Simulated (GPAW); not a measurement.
# GeSe2 (I-42d) in GPAW: reference runs

Reference runs on GeSe2: the cell as given.

All numbers are computed with GPAW 26.7.0; they aren't measurements. Logs are shortened: lines on timing, memory, paths and dates and some standing lists are left out, and cuts for length are marked. The log counts tension as positive stress, the text compression.

## Step 1: The structure

Symmetry: I-42d, No. 122, tetragonal system. Conventional cell: a = 5.937 Å, b = 5.937 Å, c = 9.571 Å, α = 90.00°, β = 90.00°, γ = 90.00°. Se (site symmetry 2) has 2 Ge at 2.37 Å as nearest neighbours. Around Ge (site symmetry -4) lie 4 Se at 2.37 Å.

The cell comes from a database or a generator and needn't be the stable form of this composition.

## Step 2: Single point, PBE

Input file run.py:

```python
from ase import Atoms
from ase.dft.bandgap import bandgap
from ase.io import write
from ase.units import Bohr, GPa
from gpaw import GPAW, PW
from gpaw.elf import elf_from_dft_calculation

atoms = Atoms(['Se', 'Se', 'Se', 'Se', 'Ge', 'Ge'],
              cell=[[-2.9683150457, 2.9683150457, 4.7856540259],
                    [2.9683150457, -2.9683150457, 4.7856540259],
                    [2.9683150457, 2.9683150457, -4.7856540259]],
              scaled_positions=[[0.11295678, 0.125, 0.48795678],
                                [0.875, 0.36295678, 0.98795678],
                                [0.375, 0.88704322, 0.01204322],
                                [0.63704322, 0.625, 0.51204322],
                                [0.0, 0.0, 0.0],
                                [0.75, 0.25, 0.5]],
              pbc=True)

calc = GPAW(mode=PW(600),
            xc='PBE',
            kpts={'size': (6, 6, 6), 'gamma': True},
            occupations={'name': 'fermi-dirac', 'width': 0.05},
            nbands=30,
            convergence={'density': 1e-05, 'energy': 1e-05},
            maxiter=150,
            txt='gpaw.txt')
atoms.calc = calc
energy = atoms.get_potential_energy()
forces = atoms.get_forces()
stress = atoms.get_stress()
calc.write('gs.gpw')
write('result.traj', atoms)
print(f'Energy: {energy:.6f} eV')
print('Forces (eV/A):')
print(forces.round(4))
print('Stress (GPa):', (stress / GPa).round(3))
print('Fermi level:', round(calc.get_fermi_level(), 4), 'eV')
print(f'Gap: {bandgap(calc)[0]:.4f} eV, direct: {bandgap(calc, direct=True)[0]:.4f} eV')

# fields on the real-space grid
write('density.cube', atoms, data=calc.get_pseudo_density() * Bohr**3)
write('potential.cube', atoms, data=calc.get_electrostatic_potential())
write('elf.cube', atoms, data=elf_from_dft_calculation(calc).data)
```

Potentials or basis: GPAW PAW data sets (gpaw-data 1.2.1), pw.

On the command line:

```bash
$ OMP_NUM_THREADS=1 python run.py
```

gpaw.txt:

```text
__  _  _
 | _ |_)|_||  |
 |__||  | ||/\| - 26.7.0

Input parameters:
  mode=PW(ecut=600.0),
  convergence={'density': 1e-05, 'energy': 1e-05},
  kpts=MonkhorstPack(size=(6, 6, 6), gamma=True),
  maxiter=150,
  nbands=30,
  occupations=Occupations(name='fermi-dirac', width=0.05),
  xc=XC(name='PBE')

Diagonalizing LCAO Hamiltonian
Converting LCAO to pw mode

           Se
             Se
          Ge
              Se

        Ge
             Se

Atoms  # Å, Bohr magnetons
|   | symbol |         x |         y |         z |    initial magnetic moments |
|---|--------|-----------|-----------|-----------|-----------------------------|
| 0 |     Se |  1.484158 |  1.412661 | -1.196414 | ( 0.0000,  0.0000,  0.0000) |
| 1 |     Se |  1.412661 |  4.452473 |  1.196414 | ( 0.0000,  0.0000,  0.0000) |
| 2 |     Se |  1.555654 | -1.484158 |  5.982068 | ( 0.0000,  0.0000,  0.0000) |
| 3 |     Se |  1.484158 |  1.555654 |  3.589241 | ( 0.0000,  0.0000,  0.0000) |
| 4 |     Ge |  0.000000 |  0.000000 |  0.000000 | ( 0.0000,  0.0000,  0.0000) |
| 5 |     Ge | -0.000000 |  2.968315 |  2.392827 | ( 0.0000,  0.0000,  0.0000) |

Unit cell  # Å
| periodic |         x |         y |         z |  lengths |     angles |
|----------|-----------|-----------|-----------|----------|------------|
|      yes | -2.968315 |  2.968315 |  4.785654 | 6.365868 | 124.413037 |
|      yes |  2.968315 | -2.968315 |  4.785654 | 6.365868 | 124.413037 |
|      yes |  2.968315 |  2.968315 | -4.785654 | 6.365868 |  82.512525 |

Number of symmetries: 4
Symmetry operations  # r_c * U_cc + t_c -> r_c
|   | kind |            matrix            |
|---|------|------------------------------|
| 0 |  E   |  1, 0, 0,  0, 1, 0,  0, 0, 1 |
| 1 |  C2  |  0, 1, 0,  1, 0, 0, -1,-1,-1 |
| 2 |  S4  |  0, 0, 1, -1,-1,-1,  0, 1, 0 |
| 3 |  S4  | -1,-1,-1,  0, 0, 1,  1, 0, 0 |

BZ-sampling:
  Number of BZ points: 216
  Number of IBZ points: 36

  Monkhorst-Pack size: [6, 6, 6]
  Monkhorst-Pack shift: [0.08333333333333333, 0.08333333333333333, 0.08333333333333333]

K-points  # in reciprocal-cell coordinates
|     |                                coordinates |     weight |
|-----|--------------------------------------------|------------|
|   0 | (  0.00000000,   0.00000000,   0.00000000) | 0.00462963 |
|   1 | (  0.16666667,  -0.16666667,   0.00000000) | 0.01851852 |
|   2 | (  0.16666667,  -0.16666667,   0.16666667) | 0.01851852 |
|   3 | (  0.16666667,   0.00000000,   0.00000000) | 0.03703704 |
|   4 | (  0.16666667,   0.16666667,  -0.16666667) | 0.00925926 |
|   5 | (  0.33333333,  -0.33333333,  -0.16666667) | 0.01851852 |
|   6 | (  0.33333333,  -0.33333333,   0.00000000) | 0.01851852 |
|   7 | (  0.33333333,  -0.33333333,   0.16666667) | 0.01851852 |
|   8 | (  0.33333333,  -0.33333333,   0.33333333) | 0.01851852 |
|   9 | (  0.33333333,  -0.16666667,  -0.16666667) | 0.03703704 |
| ... |                                            |            |
|  35 | (  0.50000000,   0.50000000,   0.50000000) | 0.00462963 |

Plane wave coefficients: 5692
Cutoff: 600.0 eV

Spin-components: 1 (collinear spins)
Bands:           30
Projectors:      30
Spin-degeneracy: 2
Datatype:        complex128

Parallelization:
  kpt:    1
  domain: 1
  band:   1

Density:
  Valence electrons: 32.0
  Components: 1
  Grid points: [36 36 36]
  Charge: 0.0  # |e|

Potential:
  Grid points: [36 36 36]

species:
  Se:
    name:    Selenium
    Z:       34.0
    valence: 6
    core:    28
    charge:  0.0  # [|e|]
    compensation charges:
      type: gauss
      rc: 0.27  # [Å]
      lmax: 2
    cutoffs:
      filter: 1.77  # [Å]
      core: 2.67  # [Å]
    projectors
    | kind |    occ | energy [eV] | rcut [Å] |
    |------|--------|-------------|----------|
    |   4s |  2.000 |     -17.277 |    0.847 |
    |   4p |  4.000 |      -6.512 |    1.005 |
    |    s |        |       9.935 |    0.847 |
    |    p |        |      20.699 |    1.005 |
    |    d |        |       0.000 |    0.847 |

    Using partial waves for Se as LCAO basis

  Ge:
    name:    Germanium
    Z:       32.0
    valence: 4
    core:    28
    charge:  0.0  # [|e|]
    compensation charges:
      type: gauss
      rc: 0.32  # [Å]
      lmax: 2
    cutoffs:
      filter: 1.77  # [Å]
      core: 3.42  # [Å]
    projectors
    | kind |    occ | energy [eV] | rcut [Å] |
    |------|--------|-------------|----------|
    |   4s |  2.000 |     -11.726 |    1.005 |
    |   4p |  2.000 |      -3.896 |    1.005 |
    |    s |        |      15.485 |    1.005 |
    |    p |        |      23.315 |    1.005 |
    |    d |        |       0.000 |    1.005 |

    Using partial waves for Ge as LCAO basis

Reference energy: -378609.404227  # eV

eigensolver:
  PPCG
  Converge bands: occupied
  niter=2

density mixing:
  MSR1-Mixer
  Pratt-step length: 0.05
  Maximum mixing coefficient: 0.75
  Old densities: 10
  SVD Regularization: 0.005
  Good broyden scale: 1.0
  Trust region scale: 1.0
  Backstep threshold: 4.0
  History deletion threshold: 6.0
  Fourier metric: weight=20.0, sigma=0.015

occupation numbers:
  Fermi-Dirac:
    width: 0.0500  # eV

poisson solver:
  ecut: 4800.0  # eV

xc functional:
  name: PBE with 2 nearest neighbor stencil

convergence criteria:
[... 6 lines left out ...]
|iter     | |      energy | eigst |  dens |
|---------|-|-------------|-------|-------|
|iter:   1| |  -24.904811 | -0.34 |       |
|iter:   2| |  -24.831012 | -2.22 | -1.00 |
|iter:   3| |  -24.529745 | -2.27 | -1.03 |
|iter:   4| |  -24.521694 | -3.16 | -1.59 |
|iter:   5| |  -24.522586 | -4.36 | -2.35 |
|iter:   6| |  -24.522706 | -5.46 | -2.91 |
|iter:   7| |  -24.522713c| -6.35 | -3.39 |
|iter:   8| |  -24.522714c| -7.41c| -4.20 |
|iter:   9| |  -24.522714c| -7.78c| -4.68 |
|iter:  10| |  -24.522714c| -8.26c| -5.04c|

Converged in 10 steps
Energy contributions relative to reference atoms: (reference = -378609.404227)

Energy contributions:
  Kinetic:          53.792344
  Coulomb:         -51.050236
  Zero:             -0.038036
  External:          0.000000
  Xc:              -27.226785
  Entropy:          -0.000000
  Spinorbit:         0.000000
  ----------------------------
  Free energy:     -24.522714
  Extrapolated:    -24.522714

dipole moment: (-10.111353, -9.197220, -15.565084)  # |e|*Ang

Fermi level: 4.112
Eigenvalues  # (at kpt = [0.000, 0.000, 0.000])
| band index |      eig [eV] | occ [0-2] |
|------------|---------------|-----------|
|          0 |       -10.839 |     2.000 |
|        ... |               |           |
|          8 |        -0.374 |     2.000 |
|          9 |         0.007 |     2.000 |
|         10 |         1.469 |     2.000 |
|         11 |         1.469 |     2.000 |
|         12 |         1.476 |     2.000 |
|         13 |         2.909 |     2.000 |
[... 8 lines left out ...]
|         22 |        10.038 |     0.000 |
|         23 |        10.134 |     0.000 |
|        ... |               |           |
|         29 |        12.575 |     0.000 |

Gap: 1.674 eV
Transition (v -> c):
  (s=0, k=0, n=15, [0.00, 0.00, 0.00]) -> (s=0, k=35, n=16, [0.50, 0.50, 0.50])
Direct/indirect transitions are different
Direct gap: 1.820 eV
Transition at: (s=0, k=0, n=15, [0.00, 0.00, 0.00])

Forces  # eV/Ang
|        x |        y |        z |
|----------|----------|----------|
|  0.00001 |  0.32012 | -0.00001 |  # Se   0
|  0.32012 | -0.00001 |  0.00001 |  # Se   1
| -0.32012 |  0.00001 |  0.00001 |  # Se   2
| -0.00001 | -0.32012 | -0.00001 |  # Se   3
|  0.00000 |  0.00000 |  0.00000 |  # Ge   4
|  0.00000 |  0.00000 |  0.00000 |  # Ge   5

Stress tensor  # eV/Ang^3
|         x |         y |         z |
|-----------|-----------|-----------|
| -0.014742 |  0.000000 |  0.000000 |
|  0.000000 | -0.014742 | -0.000000 |
|  0.000000 | -0.000000 | -0.011049 |

# Writing to gs.gpw (mode='')
```

It took 2 min on 1 thread of Arm Neoverse V2, shared host; peak memory 0.34 GiB.

Results:

* Free energy: -24.5227 eV
* Pressure: 2.2 GPa
* Largest force: 0.320 eV/Å
* Band gap on the k mesh: 1.67 eV, indirect (least direct gap 1.82 eV)

Forces in eV/Å, atoms in the order of the input:
```
Se   0.000  0.320  0.000
Se   0.320  0.000  0.000
Se  -0.320  0.000  0.000
Se   0.000 -0.320  0.000
Ge   0.000  0.000  0.000
Ge   0.000  0.000  0.000
```

Stress tensor (GPa, compression positive):
```
2.36 0.00 0.00
0.00 2.36 0.00
0.00 0.00 1.77
```

A k mesh can miss the band edges.
